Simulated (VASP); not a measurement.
# Cu2O (Cuprite) (Pn-3m) in VASP: a series of runs

One crystal, Cu2O (Cuprite), is run at these levels: RPBE, PBE; tasks: relaxation of cell and atoms, single point.

Program: VASP 6.6.1. These are calculated values, not measurements. Logs are shortened: lines on timing, memory, paths and dates and some standing lists are left out, and cuts for length are marked.

**Measured values to compare with.**

“Importance of surface oxygen vacancies for ultrafast hot carrier relaxation and transport in Cu2O”, 2021, arxiv:2103.03167 quotes, for a bulk crystal of Cu2O: band gap 2.17 eV (direct).

The results are compared with them further down.

## (1) The crystal as given

It takes space group Pn-3m (No. 224, cubic). The conventional cell has a = 4.260 Å, b = 4.260 Å, c = 4.260 Å, α = 90.00°, β = 90.00°, γ = 90.00°. Around Cu (site symmetry -3m) lie 2 O at 1.84 Å. O (site symmetry -43m) has 4 Cu at 1.84 Å as nearest neighbours.

## (2) Relaxation of cell and atoms, RPBE

File INCAR:

```
SYSTEM = Cu2O
PREC     = Accurate       ! precision mode
ENCUT    = 600            ! plane-wave cutoff, eV
EDIFF    = 1E-6           ! SCF threshold, eV
ISMEAR   = -1             ! smearing method
SIGMA    = 0.05           ! smearing width, eV
LREAL    = .False.        ! projectors in reciprocal space
LASPH    = .True.         ! aspherical terms in the spheres
NELM     = 80             ! most SCF steps
ALGO     = Fast           ! electronic algorithm
ISIF     = 3              ! what is computed and relaxed
LWAVE    = .False.        ! write WAVECAR
LCHARG   = .False.        ! write CHGCAR
GGA      = RP             ! functional
IBRION   = 2              ! ionic algorithm
NSW      = 60             ! ionic steps
EDIFFG   = -0.005         ! ionic threshold
```

File KPOINTS:

```
regular mesh
0
Gamma
  6 6 6
  0 0 0
```

File POSCAR:

```
Cu2O
1.0
    4.2600000000      0.0000000000      0.0000000000
    0.0000000000      4.2600000000      0.0000000000
    0.0000000000      0.0000000000      4.2600000000
Cu O
4 2
Direct
    0.7500000000      0.2500000000      0.7500000000
    0.7500000000      0.7500000000      0.2500000000
    0.2500000000      0.7500000000      0.7500000000
    0.2500000000      0.2500000000      0.2500000000
    0.5000000000      0.5000000000      0.5000000000
    0.0000000000      0.0000000000      0.0000000000
```

Potentials or basis: VASP PAW PBE potentials, release 64 (Cu, O).

Started as:

```bash
> cat potpaw_PBE.64/Cu/POTCAR potpaw_PBE.64/O/POTCAR > POTCAR
> mpirun -np 1 vasp_std > vasp.out
```

OUTCAR:

```text
SYSTEM = Cu2O
   PREC = Accurate
   ENCUT = 600
   EDIFF = 1E-6
   ISMEAR = -1
   LREAL = .False.
   LASPH = .True.
   NELM = 80
   ISIF = 3
   GGA = RP
   IBRION = 2
   NSW = 60
   EDIFFG = -0.005

 ion  position               nearest neighbor table
   1  0.750  0.250  0.750-   5 1.84   6 1.84
   2  0.750  0.750  0.250-   5 1.84   6 1.84
   3  0.250  0.750  0.750-   5 1.84   6 1.84
   4  0.250  0.250  0.250-   5 1.84   6 1.84
   5  0.500  0.500  0.500-   1 1.84   2 1.84   3 1.84   4 1.84
   6  0.000  0.000  0.000-   1 1.84   2 1.84   3 1.84   4 1.84

  LATTYP: Found a simple cubic cell.
 ALAT       =     4.2600000000

  Lattice vectors:

 A1 = (   4.2600000000,   0.0000000000,   0.0000000000)
 A2 = (   0.0000000000,   4.2600000000,   0.0000000000)
 A3 = (   0.0000000000,   0.0000000000,   4.2600000000)

Analysis of symmetry for initial positions (statically):
=====================================================================
 Subroutine PRICEL returns:
 Original cell was already a primitive cell.

 Routine SETGRP: Setting up the symmetry group for a
 simple cubic supercell.

 Subroutine GETGRP returns: Found 48 space group operations
 (whereof 24 operations were pure point group operations)
 out of a pool of 48 trial point group operations.

The static configuration has the point symmetry T_d .
 The point group associated with its full space group is O_h .

Analysis of symmetry for dynamics (positions and initial velocities):
=====================================================================
 Subroutine PRICEL returns:
 Original cell was already a primitive cell.

 Routine SETGRP: Setting up the symmetry group for a
 simple cubic supercell.

 Subroutine GETGRP returns: Found 48 space group operations
 (whereof 24 operations were pure point group operations)
 out of a pool of 48 trial point group operations.

The dynamic configuration has the point symmetry T_d .
 The point group associated with its full space group is O_h .

 Subroutine INISYM returns: Found 48 space group operations
 (whereof 24 operations are pure point group operations),
 and found     1 'primitive' translations

----------------------------------------------------------------------------------------

                                     Primitive cell

  volume of cell :      77.3088

  direct lattice vectors                    reciprocal lattice vectors
     4.260000000  0.000000000  0.000000000     0.234741784  0.000000000  0.000000000
     0.000000000  4.260000000  0.000000000     0.000000000  0.234741784  0.000000000
     0.000000000  0.000000000  4.260000000     0.000000000  0.000000000  0.234741784

  length of vectors
     4.260000000  4.260000000  4.260000000     0.234741784  0.234741784  0.234741784

  position of ions in fractional coordinates (direct lattice)
     0.750000000  0.250000000  0.750000000
     0.750000000  0.750000000  0.250000000
     0.250000000  0.750000000  0.750000000
     0.250000000  0.250000000  0.250000000
     0.500000000  0.500000000  0.500000000
     0.000000000  0.000000000  0.000000000

  ion indices of the primitive-cell ions
   primitive index   ion index
                 1           1
                 2           2
                 3           3
                 4           4
                 5           5
                 6           6

----------------------------------------------------------------------------------------

 KPOINTS: regular mesh

Automatic generation of k-mesh.
 Grid dimensions read from file:
 generate k-points for:    6    6    6

 Generating k-lattice:

  Cartesian coordinates                     Fractional coordinates (reciprocal lattice)
     0.039123631  0.000000000  0.000000000     0.166666667  0.000000000  0.000000000
     0.000000000  0.039123631  0.000000000     0.000000000  0.166666667  0.000000000
     0.000000000  0.000000000  0.039123631     0.000000000  0.000000000  0.166666667

  Length of vectors
     0.039123631  0.039123631  0.039123631

  Shift w.r.t. Gamma in fractional coordinates (k-lattice)
     0.000000000  0.000000000  0.000000000

 Subroutine IBZKPT returns following result:
 ===========================================

 Found     20 irreducible k-points:

 Following reciprocal coordinates:
            Coordinates               Weight
  0.000000  0.000000  0.000000      1.000000
  0.166667  0.000000  0.000000      6.000000
  0.333333  0.000000  0.000000      6.000000
  0.500000  0.000000  0.000000      3.000000
  0.166667  0.166667  0.000000     12.000000
  0.333333  0.166667  0.000000     24.000000
[... 12 lines left out ...]
  0.500000  0.500000  0.333333      6.000000
  0.500000  0.500000  0.500000      1.000000
   k-points           NKPTS =     20   k-points in BZ     NKDIM =     20   number of bands    NBANDS=     33
   number of dos      NEDOS =    301   number of ions     NIONS =      6
   total plane-waves  NPLWV =  46656
   dimension x,y,z NGX =    36 NGY =   36 NGZ =   36
   dimension x,y,z NGXF=    72 NGYF=   72 NGZF=   72
   ions per type =               4   2
   NGX,Y,Z   is equivalent  to a cutoff of  14.05, 14.05, 14.05 a.u.
   NGXF,Y,Z  is equivalent  to a cutoff of  28.10, 28.10, 28.10 a.u.
 SYSTEM =  Cu2O
   PREC   = accura    normal or accurate (medium, high low for compatibility)
   ISTART =      0    job   : 0-new  1-cont  2-samecut
   ICHARG =      2    charge: 1-file 2-atom 10-const
   ISPIN  =      1    spin polarized calculation?
   LNONCOLLINEAR =      F non collinear calculations
   LSORBIT =      F    spin-orbit coupling
   LASPH  =      T    aspherical Exc in radial PAW
   ENCUT  =  600.0 eV  44.10 Ry    6.64 a.u.   8.51  8.51  8.51*2*pi/ulx,y,z
   NELM   =     80;   NELMIN=  2; NELMDL= -5     # of ELM steps
   EDIFF  = 0.1E-05   stopping-criterion for ELM
   LREAL  =      F    real-space projection
   EDIFFG = -.5E-02   stopping-criterion for IOM
   NSW    =     60    number of steps for IOM
   IBRION =      2    ionic relax: 0-MD 1-quasi-New 2-CG
   NFREE  =      1    steps in history (QN), initial steepest desc. (CG)
   ISIF   =      3    stress and relaxation
   ISYM   =      2    0-nonsym 1-usesym 2-fastsym
   POTIM  = 0.5000    time-step for ionic-motion
   TEBEG  =    0.0;   TEEND  =   0.0 temperature during run
   PSTRESS=    0.0 pullay stress
   NELECT =      56.0000    total number of electrons
   NUPDOWN=      -1.0000    fix difference up-down
   EMIN   =  10.00;   EMAX   =-10.00  energy-range for DOS
   EFERMI =   0.00;   METHOD = LEGACY
   ISMEAR =    -1;   SIGMA  =   0.05  broadening in eV -4-tet -1-fermi 0-gaus
   EFERMI_NEDOS =   21; number of points for ismear=-14 and -15
   IALGO  =     68    algorithm
   IMIX   =      4    mixing-type and parameters
     AMIX     =   0.40;   BMIX     =  1.00
     AMIX_MAG =   1.60;   BMIX_MAG =  1.00
  volume/ion in A,a.u.               =      12.88        86.95
  Fermi-wavevector in a.u.,A,eV,Ry     =   1.470261  2.778391 29.411289  2.161669
  Thomas-Fermi vector in A             =   2.585540
   LORBIT       =      0    0 simple, 1 ext, 2 COOP (PROOUT), +10 PAW based schemes
   GGA     = RP    functional components
   LHFCALC =     F    Hartree Fock is set to
   AEXX    =    0.0000 exact exchange contribution
   IVDW    =     0    specifies the selected vdW correction
   LEPSILON=     F    determine dielectric tensor
   LRPA    =     F    only Hartree local field effects (RPA)
 conjugate gradient relaxation of ions
 non-spin polarized calculation
 RMM-DIIS sequential band-by-band and
  energy-cutoff  :      600.00
  volume of cell :       77.31
 maximum number of plane-waves:      2601
 NGX is ok and might be reduce to    36
   NGX = 17   NGY = 17   NGZ = 17

--------------------------------------- Ionic step        1  -------------------------------------------

 number of electron      55.9999976 magnetization

 Free energy of the ion-electron system (eV)
  ---------------------------------------------------
  ext. energy  EPLUGINS =         0.00000000
  ---------------------------------------------------
  free energy    TOTEN  =       -24.62711423 eV

  energy without entropy =      -24.62703453  energy(sigma->0) =      -24.62707438

 E-fermi :   5.2770     XC(G=0): -10.8611

 val. band max:        4.9575413187   @ k =   0.0000   0.0000   0.0000
 cond. band min:       5.4992718550   @ k =   0.0000   0.0000   0.0000
 fundamental gap:      0.5417305363
 Fermi energy:         5.2769682733

 k-point     1 :       0.0000    0.0000    0.0000
  band No.  band energies     occupation
      1     -15.3116      2.00000
      2     -14.5858      2.00000
      3      -2.2877      2.00000
      4      -2.2877      2.00000
      5      -2.2877      2.00000
      6       0.1035      2.00000
[... 771 lines left out ...]
 POSITION                                       TOTAL-FORCE (eV/Angst)
 -----------------------------------------------------------------------------------
      3.29718      1.09906      3.29718         0.000000      0.000000     -0.000000
      3.29718      3.29718      1.09906        -0.000000     -0.000000      0.000000
      1.09906      3.29718      3.29718        -0.000000     -0.000000      0.000000
      1.09906      1.09906      1.09906         0.000000     -0.000000      0.000000
      2.19812      2.19812      2.19812        -0.000000      0.000000     -0.000000
     -0.00000      4.39624      4.39624        -0.000000      0.000000     -0.000000
 -----------------------------------------------------------------------------------
    total drift:                                0.000000      0.000000      0.000000

  FREE ENERGIE OF THE ION-ELECTRON SYSTEM (eV)
  ---------------------------------------------------
  free  energy   TOTEN  =       -24.7546988508 eV

  energy  without entropy=      -24.7542978151  energy(sigma->0) =      -24.75449833

--------------------------------------- Ionic step        3  -------------------------------------------

 number of electron      55.9999958 magnetization

 Free energy of the ion-electron system (eV)
  ---------------------------------------------------
  ext. energy  EPLUGINS =         0.00000000
  ---------------------------------------------------
  free energy    TOTEN  =       -24.76654390 eV

  energy without entropy =      -24.76625657  energy(sigma->0) =      -24.76640024

 E-fermi :   4.4267     XC(G=0): -10.4659

 val. band max:        4.1763933460   @ k =   0.0000   0.0000   0.0000
 cond. band min:       4.5720036485   @ k =   0.0000   0.0000   0.0000
 fundamental gap:      0.3956103025
 Fermi energy:         4.4267267686

 k-point     1 :       0.0000    0.0000    0.0000
  band No.  band energies     occupation
      1     -15.5127      2.00000
      2     -14.9149      2.00000
      3      -2.4610      2.00000
      4      -2.4610      2.00000
      5      -2.4610      2.00000
      6      -0.2442      2.00000
[... 731 lines left out ...]
 POSITION                                       TOTAL-FORCE (eV/Angst)
 -----------------------------------------------------------------------------------
      3.27315      1.09105      3.27315        -0.000000     -0.000000      0.000000
      3.27315      3.27315      1.09105        -0.000000      0.000000     -0.000000
      1.09105      3.27315      3.27315         0.000000      0.000000     -0.000000
      1.09105      1.09105      1.09105        -0.000000      0.000000     -0.000000
      2.18210      2.18210      2.18210         0.000000     -0.000000      0.000000
      0.00000      0.00000     -0.00000         0.000000     -0.000000      0.000000
 -----------------------------------------------------------------------------------
    total drift:                                0.000000      0.000000      0.000000

  FREE ENERGIE OF THE ION-ELECTRON SYSTEM (eV)
  ---------------------------------------------------
  free  energy   TOTEN  =       -24.7665439007 eV

  energy  without entropy=      -24.7662565708  energy(sigma->0) =      -24.76640024

 reached required accuracy - stopping structural energy minimisation
```

It took 2 min on 1 thread of Intel Xeon Platinum 8559C (Emerald Rapids), shared host; peak memory 0.22 GiB.

Results:

| Item | Value |
| --- | --- |
| Free energy | -24.7665 eV |
| Relaxed volume | 13.85 Å³/atom |
| Relaxed cell | a = 4.364 Å, b = 4.364 Å, c = 4.364 Å, α = 90.00°, β = 90.00°, γ = 90.00° |
| Space group after relaxing (to 0.05 Å) | Pn-3m (No. 224) |
| Energy gained by relaxing | 23.2 meV/atom |
| Ionic steps | 3 |
| Pressure after relaxing | 0.0 GPa |
| Band gap on the k mesh | 0.40 eV, direct |

The path:
```csv
step,energy change (eV),largest force (eV/Å),pressure (GPa),volume (Å³)
1,0.0000,0.0000,8.24,77.31
2,-0.1276,0.0000,-1.88,84.97
3,-0.1394,0.0000,0.00,83.12
```

Final structure:
```cif
data_structure
_symmetry_space_group_name_H-M 'P 1'
_symmetry_Int_Tables_number 1
_cell_length_a 4.3642
_cell_length_b 4.3642
_cell_length_c 4.3642
_cell_angle_alpha 90.000
_cell_angle_beta 90.000
_cell_angle_gamma 90.000
_cell_volume 83.12
loop_
_atom_site_label
_atom_site_type_symbol
_atom_site_fract_x
_atom_site_fract_y
_atom_site_fract_z
_atom_site_occupancy
Cu1 Cu 0.75000 0.25000 0.75000 1
Cu2 Cu 0.75000 0.75000 0.25000 1
Cu3 Cu 0.25000 0.75000 0.75000 1
Cu4 Cu 0.25000 0.25000 0.25000 1
O1 O 0.50000 0.50000 0.50000 1
O2 O 0.00000 0.00000 0.00000 1
```

Caveat: the PAW data sets were made with another functional, which shifts forces and pressure a little.

## (3) Single point, PBE

File INCAR:

```
PREC = Accurate ; ENCUT = 520
EDIFF = 1E-6 ; ISMEAR = 0
SIGMA = 0.015 ; LREAL = False
LASPH = True ; NELM = 100
ALGO = Normal ; ISIF = 2
LWAVE = False ; LCHARG = False
GGA = PE
```

File KPOINTS:

```
regular mesh
0
Gamma
  6 6 6
```

POSCAR is that of step 2.

Potentials or basis: VASP PAW PBE potentials, release 64 (Cu, O).

Started as:

```bash
> cat potpaw_PBE.64/Cu/POTCAR potpaw_PBE.64/O/POTCAR > POTCAR
> mpirun -np 1 vasp_std > vasp.out
```

OUTCAR:

```text
PREC = Accurate
   ENCUT = 520
   EDIFF = 1E-6
   ISMEAR = 0
   LREAL = False
   LASPH = True
   NELM = 100
   ISIF = 2
   GGA = PE

 ion  position               nearest neighbor table
   1  0.750  0.250  0.750-   5 1.84   6 1.84
   2  0.750  0.750  0.250-   5 1.84   6 1.84
   3  0.250  0.750  0.750-   5 1.84   6 1.84
   4  0.250  0.250  0.250-   5 1.84   6 1.84
   5  0.500  0.500  0.500-   1 1.84   2 1.84   3 1.84   4 1.84
   6  0.000  0.000  0.000-   1 1.84   2 1.84   3 1.84   4 1.84
[... 923 lines left out ...]
  -------------------------------------------------------------------------------------
  Total        1.9310972      1.9310972      1.9310972      0.0000000      0.0000000     -0.0000000
  in kB       40.0208142     40.0208142     40.0208142      0.0000000      0.0000000     -0.0000000
  external PRESSURE =      40.0208142 kB  Pullay stress =       0.0000000 kB

 VOLUME and BASIS-vectors are now :
 -----------------------------------------------------------------------------
  energy-cutoff  :      520.00
  volume of cell :       77.31
      direct lattice vectors                 reciprocal lattice vectors
     4.260000000  0.000000000  0.000000000     0.234741784  0.000000000  0.000000000
     0.000000000  4.260000000  0.000000000     0.000000000  0.234741784  0.000000000
     0.000000000  0.000000000  4.260000000     0.000000000  0.000000000  0.234741784

 POSITION                                       TOTAL-FORCE (eV/Angst)
 -----------------------------------------------------------------------------------
      3.19500      1.06500      3.19500        -0.000000      0.000000      0.000000
      3.19500      3.19500      1.06500         0.000000     -0.000000     -0.000000
      1.06500      3.19500      3.19500        -0.000000      0.000000      0.000000
      1.06500      1.06500      1.06500        -0.000000      0.000000     -0.000000
      2.13000      2.13000      2.13000         0.000000     -0.000000      0.000000
      0.00000      0.00000      0.00000         0.000000     -0.000000     -0.000000
 -----------------------------------------------------------------------------------
    total drift:                               -0.000000      0.000000      0.000000

  FREE ENERGIE OF THE ION-ELECTRON SYSTEM (eV)
  ---------------------------------------------------
  free  energy   TOTEN  =       -27.2536127733 eV

  energy  without entropy=      -27.2536127733  energy(sigma->0) =      -27.25361277
```

OSZICAR:

```text
N       E                     dE             d eps       ncg     rms          rms(c)
DAV:   1     0.527686398374E+03    0.52769E+03   -0.25624E+04  1320   0.267E+03
DAV:   2     0.602803089250E+02   -0.46741E+03   -0.45645E+03  1339   0.480E+02
DAV:   3    -0.273703285591E+02   -0.87651E+02   -0.84775E+02  1912   0.227E+02
DAV:   4    -0.333061123777E+02   -0.59358E+01   -0.58630E+01  2028   0.654E+01
DAV:   5    -0.333787014626E+02   -0.72589E-01   -0.72457E-01  1891   0.924E+00    0.185E+01
DAV:   6    -0.304054397892E+02    0.29733E+01   -0.67648E+01  1906   0.150E+02    0.123E+01
DAV:   7    -0.271764577705E+02    0.32290E+01   -0.16004E+01  1786   0.957E+01    0.330E+00
DAV:   8    -0.272841617125E+02   -0.10770E+00   -0.19727E+00  1684   0.895E+00    0.165E+00
DAV:   9    -0.272600813201E+02    0.24080E-01   -0.10084E-01  1998   0.426E+00    0.599E-01
DAV:  10    -0.272549677825E+02    0.51135E-02   -0.41794E-02  1906   0.317E+00    0.299E-01
DAV:  11    -0.272537562960E+02    0.12115E-02   -0.10755E-02  2258   0.121E+00    0.943E-02
DAV:  12    -0.272536019562E+02    0.15434E-03   -0.13464E-03  2002   0.365E-01    0.246E-02
DAV:  13    -0.272536142416E+02   -0.12285E-04   -0.17428E-04  1884   0.161E-01    0.962E-03
DAV:  14    -0.272536128973E+02    0.13443E-05   -0.12757E-05  1815   0.751E-02    0.312E-03
DAV:  15    -0.272536127733E+02    0.12401E-06   -0.54160E-07   766   0.160E-02
   1 F= -.27253613E+02 E0= -.27253613E+02  d E =-.356801E-25
```

Run time: 19 s. Hardware: 1 thread of Intel Xeon 6975P-C (Granite Rapids), shared host; peak memory 0.19 GiB.

Results:

| Quantity | Value |
| --- | --- |
| Free energy | -27.2536 eV |
| Pressure | 4.0 GPa |
| Band gap on the k mesh | 0.54 eV, direct |

Levels at points of the mesh, in eV from the valence-band top:
```tsv
k point	band 24	band 25	band 26	band 27	band 28	band 29	band 30	band 31	band 32	band 33
(0.00, 0.00, 0.00)	-1.57	-1.57	0.00	0.00	0.00	0.54	1.25	1.25	7.95	7.95
(0.50, 0.00, 0.00)	-1.69	-1.20	-1.20	-0.39	-0.39	2.27	2.27	4.24	4.24	7.43
(0.50, 0.50, 0.00)	-1.48	-1.21	-1.21	-0.65	-0.65	1.92	1.92	3.86	3.86	6.82
(0.50, 0.50, 0.50)	-1.63	-0.99	-0.57	-0.57	-0.57	2.46	2.46	2.46	4.90	4.90
```

(Continued in part 2 of 2.)
